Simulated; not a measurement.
A relaxation computed with an electronic-structure code, from input to last step.

```yaml
crystal:
  lattice:
    - [4.3156060846, 0.0, 0.0]
    - [-2.1578030423, 3.7374245019, 0.0]
    - [0.0, 0.0, 24.7606168973]
  atoms:
    - { symbol: Ge, position: [0.0, 0.0, 0.5] }
    - { symbol: Sb, position: [0.6666666667, 0.3333333333, 0.9194898355] }
    - { symbol: Sb, position: [0.3333333333, 0.6666666667, 0.349900812] }
    - { symbol: Sb, position: [0.3333333333, 0.6666666667, 0.0805101645] }
    - { symbol: Sb, position: [0.6666666667, 0.3333333333, 0.650099188] }
    - { symbol: Te, position: [0.3333333333, 0.6666666667, 0.8503670731] }
    - { symbol: Te, position: [0.6666666667, 0.3333333333, 0.1496329269] }
    - { symbol: Te, position: [0.0, 0.0, 0.718725839] }
    - { symbol: Te, position: [0.6666666667, 0.3333333333, 0.4315665513] }
    - { symbol: Te, position: [0.3333333333, 0.6666666667, 0.5684334487] }
    - { symbol: Te, position: [0.0, 0.0, 0.0] }
    - { symbol: Te, position: [0.0, 0.0, 0.281274161] }
basis:
  ecutwfc: 420
kpoints:
  mp_grid: { grid: [12, 12, 2] }
hamiltonian:
  xc: pbe
scf:
  occupations: { method: gaussian, width: 0.02 }
output:
  forces: true
  stress: true
  eigenvalues: true
  write_density: true
  write_potential: true
  elf: true
  volumetric_format: npy
relax:
  adjacent_minimum: "off"
  f_tol: 0.005
  max_steps: 80
  cell: { stress_tol: 0.05 }
```

```bash
dft run input.yaml --threads 2 --pin off --max-ram 5120MiB --backend cpu --events-out ev --progress --plain --runs-dir out
```

All numbers below come from an electronic-structure code, DFT PBE, scalar-relativistic, plane waves, PAW.

Of 6 frames 5 are shown, positions in Å and forces in eV/Å; the SCF threshold varies from step to step. Steps run on the plane waves of an earlier cell, with a Pulay correction in the pressure. The basis is chosen afresh for the last frame, the zero of the energies, and at times for earlier ones too; energy and pressure step there, also at an unchanged geometry.

```xyz
12
Lattice="4.3156 0.0000 0.0000 -2.1578 3.7374 0.0000 0.0000 0.0000 24.7606" Properties=species:S:1:pos:R:3:forces:R:3 pbc="T T T" step=1 free_energy_over_end_meV_per_atom=0.10 pressure_GPa=0.05
Ge    0.0000    0.0000   12.3803    0.0000    0.0000    0.0000
Sb    2.1578    1.2458   22.7671    0.0000    0.0000   -0.0360
Sb    0.0000    2.4916    8.6638    0.0000    0.0000    0.0121
Sb    0.0000    2.4916    1.9935    0.0000    0.0000    0.0360
Sb    2.1578    1.2458   16.0969    0.0000    0.0000   -0.0121
Te    0.0000    2.4916   21.0556    0.0000    0.0000    0.0063
Te    2.1578    1.2458    3.7050    0.0000    0.0000   -0.0063
Te    0.0000    0.0000   17.7961    0.0000    0.0000    0.0240
Te    2.1578    1.2458   10.6859    0.0000    0.0000   -0.0059
Te    0.0000    2.4916   14.0748    0.0000    0.0000    0.0059
Te    0.0000    0.0000    0.0000    0.0000    0.0000    0.0000
Te    0.0000    0.0000    6.9645    0.0000    0.0000   -0.0240
12
Lattice="4.3165 0.0000 0.0000 -2.1582 3.7382 0.0000 0.0000 0.0000 24.6948" Properties=species:S:1:pos:R:3:forces:R:3 pbc="T T T" step=2 free_energy_over_end_meV_per_atom=0.06 pressure_GPa=-0.06
Ge    0.0000    0.0000   12.3474    0.0000    0.0000    0.0000
Sb    2.1582    1.2461   22.6865    0.0000    0.0000    0.0351
Sb    0.0000    2.4921    8.6202    0.0000    0.0000   -0.0045
Sb    0.0000    2.4921    2.0083    0.0000    0.0000   -0.0351
Sb    2.1582    1.2461   16.0746    0.0000    0.0000    0.0045
Te    0.0000    2.4921   20.9785    0.0000    0.0000   -0.0049
Te    2.1582    1.2461    3.7163    0.0000    0.0000    0.0049
Te    0.0000    0.0000   17.7807    0.0000    0.0000   -0.0206
Te    2.1582    1.2461   10.6467    0.0000    0.0000    0.0013
Te    0.0000    2.4921   14.0480    0.0000    0.0000   -0.0013
Te    0.0000    0.0000    0.0000    0.0000    0.0000    0.0000
Te    0.0000    0.0000    6.9141    0.0000    0.0000    0.0206
12
Lattice="4.3189 0.0000 0.0000 -2.1594 3.7403 0.0000 0.0000 0.0000 24.6640" Properties=species:S:1:pos:R:3:forces:R:3 pbc="T T T" step=3 free_energy_over_end_meV_per_atom=0.01 pressure_GPa=-0.02
Ge    0.0000    0.0000   12.3320    0.0000    0.0000    0.0000
Sb    2.1594    1.2468   22.6628    0.0000    0.0000    0.0136
Sb    0.0000    2.4935    8.6137    0.0000    0.0000   -0.0001
Sb    0.0000    2.4935    2.0012    0.0000    0.0000   -0.0136
Sb    2.1594    1.2468   16.0503    0.0000    0.0000    0.0001
Te    0.0000    2.4935   20.9555    0.0000    0.0000   -0.0065
Te    2.1594    1.2468    3.7085    0.0000    0.0000    0.0065
Te    0.0000    0.0000   17.7525    0.0000    0.0000   -0.0012
Te    2.1594    1.2468   10.6359    0.0000    0.0000   -0.0015
Te    0.0000    2.4935   14.0281    0.0000    0.0000    0.0015
Te    0.0000    0.0000    0.0000    0.0000    0.0000    0.0000
Te    0.0000    0.0000    6.9116    0.0000    0.0000    0.0012
12
Lattice="4.3196 0.0000 0.0000 -2.1598 3.7409 0.0000 0.0000 0.0000 24.6111" Properties=species:S:1:pos:R:3:forces:R:3 pbc="T T T" step=4 free_energy_over_end_meV_per_atom=-0.02 pressure_GPa=0.00
Ge    0.0000    0.0000   12.3056    0.0000    0.0000    0.0000
Sb    2.1598    1.2470   22.6131    0.0000    0.0000    0.0021
Sb    0.0000    2.4939    8.5900    0.0000    0.0000    0.0014
Sb    0.0000    2.4939    1.9981    0.0000    0.0000   -0.0021
Sb    2.1598    1.2470   16.0211    0.0000    0.0000   -0.0014
Te    0.0000    2.4939   20.9052    0.0000    0.0000   -0.0031
Te    2.1598    1.2470    3.7059    0.0000    0.0000    0.0031
Te    0.0000    0.0000   17.7224    0.0000    0.0000    0.0035
Te    2.1598    1.2470   10.6106    0.0000    0.0000   -0.0002
Te    0.0000    2.4939   14.0006    0.0000    0.0000    0.0002
Te    0.0000    0.0000    0.0000    0.0000    0.0000    0.0000
Te    0.0000    0.0000    6.8888    0.0000    0.0000   -0.0035
12
Lattice="4.3204 0.0000 0.0000 -2.1602 3.7416 0.0000 0.0000 0.0000 24.5698" Properties=species:S:1:pos:R:3:forces:R:3 pbc="T T T" step=6 free_energy_over_end_meV_per_atom=0.00 pressure_GPa=0.01
Ge    0.0000    0.0000   12.2849    0.0000    0.0000    0.0000
Sb    2.1602    1.2472   22.5726    0.0000    0.0000   -0.0005
Sb    0.0000    2.4944    8.5704    0.0000    0.0000    0.0006
Sb    0.0000    2.4944    1.9971    0.0000    0.0000    0.0005
Sb    2.1602    1.2472   15.9994    0.0000    0.0000   -0.0006
Te    0.0000    2.4944   20.8646    0.0000    0.0000   -0.0006
Te    2.1602    1.2472    3.7051    0.0000    0.0000    0.0006
Te    0.0000    0.0000   17.7007    0.0000    0.0000    0.0015
Te    2.1602    1.2472   10.5904    0.0000    0.0000    0.0001
Te    0.0000    2.4944   13.9794    0.0000    0.0000   -0.0001
Te    0.0000    0.0000    0.0000    0.0000    0.0000    0.0000
Te    0.0000    0.0000    6.8691    0.0000    0.0000   -0.0015
```

The run took 11 min on 2 threads of Intel(R) Xeon(R) Processor @ 2.50GHz (Skylake/Cascade Lake), on a shared host, peak memory 1.6 GiB.

The cell holds layers, and where no dispersion correction was added their binding is poorly described.